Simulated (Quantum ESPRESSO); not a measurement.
# PIr2 (Fm-3m) in Quantum ESPRESSO: further runs, part 2 of 3

Quantum ESPRESSO 7.5. Earlier steps stand in the parts before.

### Step 3. Wannier functions, PBEsol

File pw.in:

```
&CONTROL
  calculation = 'scf'
  prefix = 'pwscf'
  outdir = './tmp'
  pseudo_dir = './pseudo'
  tprnfor = .true.
  tstress = .true.
  disk_io = 'low'
/
&SYSTEM
  ibrav = 0
  nat = 3
  ntyp = 2
  ecutwfc = 45
  ecutrho = 360
  nbnd = 25
  occupations = 'smearing'
  smearing = 'fd'
  degauss = 0.00367493
/
&ELECTRONS
  conv_thr = 6d-10
  electron_maxstep = 120
  mixing_beta = 0.5
/
ATOMIC_SPECIES
Ir   192.2170 ir_pbesol_v1.2.uspp.F.UPF
P     30.9738 p_pbesol_v1.5.uspp.F.UPF
CELL_PARAMETERS angstrom
   0.0000000000    2.7675000000    2.7675000000
   2.7675000000    0.0000000000    2.7675000000
   2.7675000000    2.7675000000    0.0000000000
ATOMIC_POSITIONS crystal
Ir     0.7500000000    0.7500000000    0.7500000000
Ir     0.2500000000    0.2500000000    0.2500000000
P      0.0000000000    0.0000000000    0.0000000000
K_POINTS automatic
6 6 6 0 0 0
```

File nscf.in:

```
&CONTROL
  calculation = 'nscf'
  prefix = 'pwscf'
  outdir = './tmp'
  pseudo_dir = './pseudo'
  disk_io = 'low'
/
&SYSTEM
  ibrav = 0
  nat = 3
  ntyp = 2
  ecutwfc = 45
  ecutrho = 360
  nbnd = 40
  occupations = 'smearing'
  smearing = 'fd'
  degauss = 0.00367493
  nosym = .true.
  noinv = .true.
/
&ELECTRONS
  conv_thr = 1d-09
  electron_maxstep = 120
  mixing_beta = 0.5
  diago_full_acc = .true.
/
ATOMIC_SPECIES
Ir   192.2170 ir_pbesol_v1.2.uspp.F.UPF
P     30.9738 p_pbesol_v1.5.uspp.F.UPF
CELL_PARAMETERS angstrom
   0.0000000000    2.7675000000    2.7675000000
   2.7675000000    0.0000000000    2.7675000000
   2.7675000000    2.7675000000    0.0000000000
ATOMIC_POSITIONS crystal
Ir     0.7500000000    0.7500000000    0.7500000000
Ir     0.2500000000    0.2500000000    0.2500000000
P      0.0000000000    0.0000000000    0.0000000000
K_POINTS crystal
125
  0.00000000   0.00000000   0.00000000 8.00000000e-03
  0.00000000   0.00000000   0.20000000 8.00000000e-03
  0.00000000   0.00000000   0.40000000 8.00000000e-03
  0.00000000   0.00000000   0.60000000 8.00000000e-03
  0.00000000   0.00000000   0.80000000 8.00000000e-03
  0.00000000   0.20000000   0.00000000 8.00000000e-03
[... 117 lines left out ...]
  0.80000000   0.80000000   0.60000000 8.00000000e-03
  0.80000000   0.80000000   0.80000000 8.00000000e-03
```

File pw2wan.in:

```
&INPUTPP
  prefix = 'pwscf'
  outdir = './tmp'
  seedname = 'w'
  write_mmn = .true.
  write_amn = .true.
  scdm_proj = .true.
  scdm_entanglement = 'erfc'
  scdm_mu = 22.12
  scdm_sigma = 1
/
```

File bands.in:

```
&CONTROL
  calculation = 'bands'
  prefix = 'pwscf'
  outdir = './tmp'
  pseudo_dir = './pseudo'
  disk_io = 'low'
/
&SYSTEM
  ibrav = 0
  nat = 3
  ntyp = 2
  ecutwfc = 45
  ecutrho = 360
  nbnd = 40
  occupations = 'smearing'
  smearing = 'fd'
  degauss = 0.00367493
/
&ELECTRONS
  conv_thr = 1d-08
  electron_maxstep = 120
  mixing_beta = 0.5
  diago_full_acc = .true.
/
ATOMIC_SPECIES
Ir   192.2170 ir_pbesol_v1.2.uspp.F.UPF
P     30.9738 p_pbesol_v1.5.uspp.F.UPF
CELL_PARAMETERS angstrom
   0.0000000000    2.7675000000    2.7675000000
   2.7675000000    0.0000000000    2.7675000000
   2.7675000000    2.7675000000    0.0000000000
ATOMIC_POSITIONS crystal
Ir     0.7500000000    0.7500000000    0.7500000000
Ir     0.2500000000    0.2500000000    0.2500000000
P      0.0000000000    0.0000000000    0.0000000000
K_POINTS crystal
77
  0.00000000   0.00000000   0.00000000 1
  0.04166700   0.00000000   0.04166700 1
  0.08333300   0.00000000   0.08333300 1
  0.12500000   0.00000000   0.12500000 1
  0.16666700   0.00000000   0.16666700 1
  0.20833300   0.00000000   0.20833300 1
[... 69 lines left out ...]
  0.53125000   0.06250000   0.53125000 1
  0.50000000   0.00000000   0.50000000 1
```

File w.win:

```
num_wann = 22
num_bands = 34
auto_projections = true
dis_num_iter = 0
num_iter = 400
conv_tol = 1.0d-9
conv_window = 4
num_print_cycles = 40
fermi_energy = 20.12
bands_plot = true
write_hr = true
mp_grid = 5 5 5
exclude_bands = 1-6
begin unit_cell_cart
ang
  0.0000000000   2.7675000000   2.7675000000
  2.7675000000   0.0000000000   2.7675000000
  2.7675000000   2.7675000000   0.0000000000
end unit_cell_cart
begin atoms_frac
Ir   0.7500000000   0.7500000000   0.7500000000
Ir   0.2500000000   0.2500000000   0.2500000000
P    0.0000000000   0.0000000000   0.0000000000
end atoms_frac
begin kpoint_path
G   0.0000000000   0.0000000000   0.0000000000  X   0.5000000000   0.0000000000   0.5000000000
X   0.5000000000   0.0000000000   0.5000000000  W   0.5000000000   0.2500000000   0.7500000000
W   0.5000000000   0.2500000000   0.7500000000  K   0.3750000000   0.3750000000   0.7500000000
K   0.3750000000   0.3750000000   0.7500000000  G   0.0000000000   0.0000000000   0.0000000000
G   0.0000000000   0.0000000000   0.0000000000  L   0.5000000000   0.5000000000   0.5000000000
L   0.5000000000   0.5000000000   0.5000000000  U   0.6250000000   0.2500000000   0.6250000000
U   0.6250000000   0.2500000000   0.6250000000  W   0.5000000000   0.2500000000   0.7500000000
W   0.5000000000   0.2500000000   0.7500000000  L   0.5000000000   0.5000000000   0.5000000000
L   0.5000000000   0.5000000000   0.5000000000  K   0.3750000000   0.3750000000   0.7500000000
U   0.6250000000   0.2500000000   0.6250000000  X   0.5000000000   0.0000000000   0.5000000000
end kpoint_path
bands_num_points = 12
begin kpoints
  0.00000000   0.00000000   0.00000000
  0.00000000   0.00000000   0.20000000
  0.00000000   0.00000000   0.40000000
  0.00000000   0.00000000   0.60000000
  0.00000000   0.00000000   0.80000000
  0.00000000   0.20000000   0.00000000
[... 117 lines left out ...]
  0.80000000   0.80000000   0.60000000
  0.80000000   0.80000000   0.80000000
end kpoints
```

Potentials or basis: GBRV 1.5 PBEsol.

Command:

```
> OMP_NUM_THREADS=1 pw.x -in pw.in > pw.out
> OMP_NUM_THREADS=1 pw.x -in nscf.in > nscf.out
> wannier90.x -pp w
> OMP_NUM_THREADS=1 pw2wannier90.x -in pw2wan.in > pw2wan.out
> wannier90.x w
> OMP_NUM_THREADS=1 pw.x -in bands.in > bands.out
```

pw.out:

```text
This program is part of the open-source Quantum ESPRESSO suite
     for quantum simulation of materials; please cite
[... 9 lines left out ...]
     --------------------
     sticks:   dense  smooth     PW     G-vecs:    dense   smooth      PW
     Sum        1369     673    211                33079    11575    1989

     Using Slab Decomposition

     bravais-lattice index     =            0
     lattice parameter (alat)  =       7.3961  a.u.
     unit-cell volume          =     286.0813 (a.u.)^3
     number of atoms/cell      =            3
     number of atomic types    =            2
     number of electrons       =        35.00
     number of Kohn-Sham states=           25
     kinetic-energy cutoff     =      45.0000  Ry
     charge density cutoff     =     360.0000  Ry
     scf convergence threshold =      6.0E-10
     mixing beta               =       0.5000
     number of iterations used =            8  plain     mixing
     Exchange-correlation= SLA  PW   PSX  PSC
                           (   1   4  10   8   0   0   0)

     celldm(1)=   7.396078  celldm(2)=   0.000000  celldm(3)=   0.000000
     celldm(4)=   0.000000  celldm(5)=   0.000000  celldm(6)=   0.000000

     crystal axes: (cart. coord. in units of alat)
               a(1) = (   0.000000   0.707107   0.707107 )
               a(2) = (   0.707107   0.000000   0.707107 )
               a(3) = (   0.707107   0.707107   0.000000 )

     reciprocal axes: (cart. coord. in units 2 pi/alat)
               b(1) = ( -0.707107  0.707107  0.707107 )
               b(2) = (  0.707107 -0.707107  0.707107 )
               b(3) = (  0.707107  0.707107 -0.707107 )

     PseudoPot. # 1 for Ir read from file:
     ir_pbesol_v1.2.uspp.F.UPF
     Pseudo is Ultrasoft + core correction, Zval = 15.0
     Generated by new atomic code, or converted to UPF format
     Using radial grid of  983 points,  7 beta functions with:
                l(1) =   0
                l(2) =   0
                l(3) =   1
                l(4) =   1
                l(5) =   1
                l(6) =   2
                l(7) =   2
     Q(r) pseudized with  8 coefficients,  rinner =    1.400   1.400   1.400
                                                       1.400   1.400

     PseudoPot. # 2 for P  read from file:
     p_pbesol_v1.5.uspp.F.UPF
     Pseudo is Ultrasoft + core correction, Zval =  5.0
     Generated by new atomic code, or converted to UPF format
     Using radial grid of  903 points,  6 beta functions with:
                l(1) =   0
                l(2) =   0
                l(3) =   1
                l(4) =   1
                l(5) =   2
                l(6) =   2
     Q(r) pseudized with  8 coefficients,  rinner =    1.300   1.300   1.300
                                                       1.300   1.300

     atomic species   valence    mass     pseudopotential
     Ir               15.00   192.21700     Ir( 1.00)
     P                 5.00    30.97380     P ( 1.00)

     48 Sym. Ops., with inversion, found

   Cartesian axes

     site n.     atom                  positions (alat units)
         1        Ir     tau(   1) = (   1.0606602   1.0606602   1.0606602  )
         2        Ir     tau(   2) = (   0.3535534   0.3535534   0.3535534  )
         3        P      tau(   3) = (   0.0000000   0.0000000   0.0000000  )

     number of k points=    16  Fermi-Dirac smearing, width (Ry)=  0.0037
                       cart. coord. in units 2pi/alat
        k(    1) = (   0.0000000   0.0000000   0.0000000), wk =   0.0092593
        k(    2) = (   0.1178511   0.1178511  -0.1178511), wk =   0.0740741
        k(    3) = (   0.2357023   0.2357023  -0.2357023), wk =   0.0740741
        k(    4) = (  -0.3535534  -0.3535534   0.3535534), wk =   0.0370370
        k(    5) = (   0.2357023   0.0000000  -0.0000000), wk =   0.0555556
        k(    6) = (   0.3535534   0.1178511  -0.1178511), wk =   0.2222222
[... 8 lines left out ...]
        k(   15) = (  -0.1178511  -0.3535534   0.5892557), wk =   0.2222222
        k(   16) = (  -0.7071068   0.2357023   0.0000000), wk =   0.1111111

     Dense  grid:    33079 G-vectors     FFT dimensions: (  45,  45,  45)

     Smooth grid:    11575 G-vectors     FFT dimensions: (  32,  32,  32)

     Initial potential from superposition of free atoms

     starting charge      33.9998, renormalised to      35.0000

     negative rho (up, down):  7.428E-01 0.000E+00
     Starting wfcs are   28 randomized atomic wfcs

     Self-consistent Calculation

     iteration #  1     ecut=    45.00 Ry     beta= 0.50
     Davidson diagonalization with overlap
     ethr =  1.00E-02,  avg # of iterations =  4.4

     negative rho (up, down):  6.395E-01 0.000E+00
[... 76 lines left out ...]
     iteration # 10     ecut=    45.00 Ry     beta= 0.50
     Davidson diagonalization with overlap
     ethr =  3.54E-12,  avg # of iterations =  2.0

     negative rho (up, down):  6.428E-01 0.000E+00

     End of self-consistent calculation

          k = 0.0000 0.0000 0.0000 (  1459 PWs)   bands (ev):

   -29.2400 -29.2400 -29.2400 -28.9559 -28.9559 -28.9559   5.4984  12.3751
    12.3751  12.3751  14.0134  14.0134  19.4285  19.4285  19.4285  20.3856
    21.5914  21.5914  24.4143  24.4143  24.4143  24.9685  24.9685  24.9685
    31.2660

          k = 0.1179 0.1179-0.1179 (  1432 PWs)   bands (ev):

   -29.2242 -29.2219 -29.2219 -28.9789 -28.9759 -28.9759   5.8438  12.2506
    12.6070  12.6070  14.3249  14.3249  18.7379  18.9562  18.9562  20.4112
    20.4112  21.2219  22.1779  24.2872  24.2872  25.3836  26.3813  26.3813
    31.3057

          k = 0.2357 0.2357-0.2357 (  1441 PWs)   bands (ev):

   -29.1793 -29.1718 -29.1718 -29.0383 -29.0298 -29.0298   6.6378  12.1577
    13.1806  13.1806  15.2231  15.2231  17.5392  17.8275  17.8275  18.6301
    18.6301  18.9624  22.9974  24.3551  24.3551  26.6522  27.7868  27.7868
    31.1411

          k =-0.3536-0.3536 0.3536 (  1458 PWs)   bands (ev):

   -29.1173 -29.1075 -29.1037 -29.1037 -29.0998 -29.0998   7.1067  12.2155
    13.5714  13.5714  16.2132  16.2132  17.0541  17.1497  17.1497  17.3492
    17.3492  17.4796  23.7674  24.4086  24.4086  28.0836  28.0836  28.1918
    30.8481

          k = 0.2357 0.0000-0.0000 (  1447 PWs)   bands (ev):

   -29.2504 -29.2504 -29.1545 -29.0503 -28.9479 -28.9479   5.9517  11.8903
    12.8763  12.8763  14.2111  14.5530  18.5528  18.5528  18.6742  19.7293
    21.4250  21.5540  23.0939  23.0939  23.3518  25.5631  26.5744  26.5744
    31.3158

          k = 0.3536 0.1179-0.1179 (  1448 PWs)   bands (ev):

   -29.2414 -29.2396 -29.1384 -29.0730 -28.9635 -28.9617   6.5868  11.7349
    13.3363  13.4562  14.7208  15.1840  17.0533  17.6601  17.7136  19.2997
    20.0462  20.5521  22.2459  23.2173  23.8137  26.4979  27.7344  27.8681
    30.9512
[... 10 lines left out ...]
   -29.2592 -29.1255 -29.1177 -29.0921 -29.0857 -28.9485   7.0388  12.2451
    13.3131  13.4377  15.2769  16.1052  16.4866  16.9406  17.4646  18.1374
    18.2463  19.6153  22.7613  23.3385  24.4528  27.0230  28.0091  29.3761
    30.7600

          k = 0.0000-0.2357 0.2357 (  1464 PWs)   bands (ev):

   -29.2611 -29.1666 -29.1620 -29.0444 -29.0384 -28.9399   6.3374  12.0710
    12.8343  13.1831  14.5862  14.9924  17.5989  18.3000  18.3486  19.1478
    19.2237  21.7464  22.7219  23.0139  23.6966  25.8272  26.7583  28.6978
    31.1262

          k = 0.4714 0.0000-0.0000 (  1447 PWs)   bands (ev):

   -29.2711 -29.2711 -29.2358 -28.9808 -28.9318 -28.9318   6.9446  11.2045
    14.1215  14.1215  14.6460  15.2895  15.7230  17.4796  17.4796  19.8148
    20.7723  20.7723  21.4800  21.4988  24.6144  25.5425  29.2303  29.3975
    29.3975
[... 10 lines left out ...]
   -29.3047 -29.2069 -29.2012 -29.0087 -29.0039 -28.9082   7.4226  12.3071
    12.8867  14.0734  15.1061  15.8147  16.1947  17.3546  17.5069  17.9968
    18.6605  19.0366  21.9787  22.2985  25.0881  28.4883  28.6733  29.2412
    29.7532

          k =-0.7071 0.0000 0.0000 (  1428 PWs)   bands (ev):

   -29.3269 -29.2815 -29.2815 -28.9238 -28.9238 -28.8925   7.5000  10.9817
    14.5885  14.8881  14.9051  14.9051  15.2188  17.5286  17.5286  19.0995
    19.0995  19.9098  21.4435  21.7064  25.4424  26.4811  28.2426  29.5636
    31.3291
[... 10 lines left out ...]
   -29.2809 -29.2742 -29.1048 -29.1047 -28.9361 -28.9328   7.4240  12.3910
    12.6764  14.2022  15.3704  15.7787  16.0250  17.0321  17.8788  17.9887
    18.6979  18.8138  22.0257  22.1615  25.8992  27.4543  28.6312  29.0047
    31.1713

          k =-0.7071 0.2357 0.0000 (  1458 PWs)   bands (ev):

   -29.3160 -29.2925 -29.1935 -29.0147 -28.9161 -28.9003   7.5311  11.6732
    13.2360  14.4508  15.3144  15.6469  15.7707  17.3698  17.9408  17.9419
    18.7181  19.2859  21.7398  21.7790  26.3361  27.2674  28.4874  28.5905
    31.3290

     the Fermi energy is    20.1200 ev

!    total energy              =    -378.89999562 Ry
     estimated scf accuracy    <          9.1E-11 Ry
     smearing contrib. (-TS)   =      -0.00092445 Ry
     internal energy E=F+TS    =    -378.89907117 Ry

     The total energy is F=E-TS. E is the sum of the following terms:
     one-electron contribution =     -44.82749228 Ry
     hartree contribution      =      50.65986149 Ry
     xc contribution           =    -106.63661921 Ry
     ewald contribution        =    -278.09482116 Ry

     convergence has been achieved in  10 iterations

     negative rho (up, down):  6.428E-01 0.000E+00

     Forces acting on atoms (cartesian axes, Ry/au):

     atom    1 type  1   force =     0.00000000    0.00000000    0.00000000
     atom    2 type  1   force =     0.00000000    0.00000000    0.00000000
     atom    3 type  2   force =     0.00000000    0.00000000    0.00000000

     Total force =     0.000000     Total SCF correction =     0.000000

     Computing stress (Cartesian axis) and pressure

     negative rho (up, down):  6.428E-01 0.000E+00
          total   stress  (Ry/bohr**3)                   (kbar)     P=       -1.10
  -0.00000746  -0.00000000  -0.00000000           -1.10       -0.00       -0.00
   0.00000000  -0.00000746  -0.00000000            0.00       -1.10       -0.00
  -0.00000000   0.00000000  -0.00000746           -0.00        0.00       -1.10

=------------------------------------------------------------------------------=
   JOB DONE.
=------------------------------------------------------------------------------=
```

Wall time 4.2 min (1 thread of Arm Neoverse V2, shared host); peak memory 0.18 GiB.

Results:

- Free energy: -5155.1971 eV
- Pressure: -0.1 GPa
- Band gap on the k mesh: none (metal or under the smearing width)
- Total Wannier spread: 46.12 Å² over 22 functions

Levels at points of the mesh, in eV from the Fermi level:
| k point | band 16 | band 17 | band 18 | band 19 | band 20 | band 21 |
| --- | --- | --- | --- | --- | --- | --- |
| (0.00, 0.00, 0.00) | 0.27 | 1.47 | 1.47 | 4.29 | 4.29 | 4.29 |
| (0.00, 0.00, -0.50) | -2.77 | -2.77 | -2.64 | 3.65 | 4.29 | 4.29 |
| (0.00, -0.50, -0.50) | -1.02 | -1.02 | -0.21 | 1.32 | 1.59 | 5.32 |

Wannier functions:
| function | nearest atom | distance (Å) | spread (Å²) | on-site energy from the reference level (eV) |
| --- | --- | --- | --- | --- |
| 1 | 1 Ir | 0.09 | 1.25 | -1.09 |
| 2 | 2 Ir | 0.10 | 1.16 | -1.26 |
| 3 | 1 Ir | 0.05 | 1.26 | -1.10 |
| 4 | 2 Ir | 0.02 | 1.06 | -1.65 |
| 5 | 1 Ir | 0.01 | 1.15 | -1.50 |
| 6 | 2 Ir | 0.08 | 1.18 | -1.40 |
| 7 | 1 Ir | 0.01 | 1.12 | -1.54 |
| 8 | 2 Ir | 0.01 | 1.06 | -1.71 |
| 9 | 1 Ir | 0.09 | 1.34 | -1.03 |
| 10 | 2 Ir | 0.11 | 1.19 | -1.24 |
| 11 | 3 P | 0.73 | 2.52 | -0.48 |
| 12 | 1 Ir | 0.31 | 4.41 | 2.98 |
| 13 | 3 P | 0.83 | 2.18 | -1.17 |
| 14 | 3 P | 0.76 | 2.66 | -0.24 |
| 15 | 3 P | 0.74 | 2.35 | -0.91 |
| 16 | 3 P | 1.00 | 3.23 | 0.92 |
| 17 | 3 P | 0.64 | 5.97 | 5.63 |
| 18 | 3 P | 1.05 | 3.99 | 2.21 |
| 19 | 1 Ir | 0.00 | 0.12 | 11.17 |
| 20 | 2 Ir | 0.00 | 0.13 | 11.10 |
| 21 | 3 P | 0.89 | 4.52 | 3.27 |
| 22 | 3 P | 0.78 | 2.30 | 0.92 |

Parts of the spread (Å²): invariant 28.28, diagonal 0.925, off-diagonal 16.91, total 46.12.

Caveat: the k mesh is coarse. Spin-orbit coupling is left out, which matters for the levels of Ir.

(Part 2 of 3 ends here.)
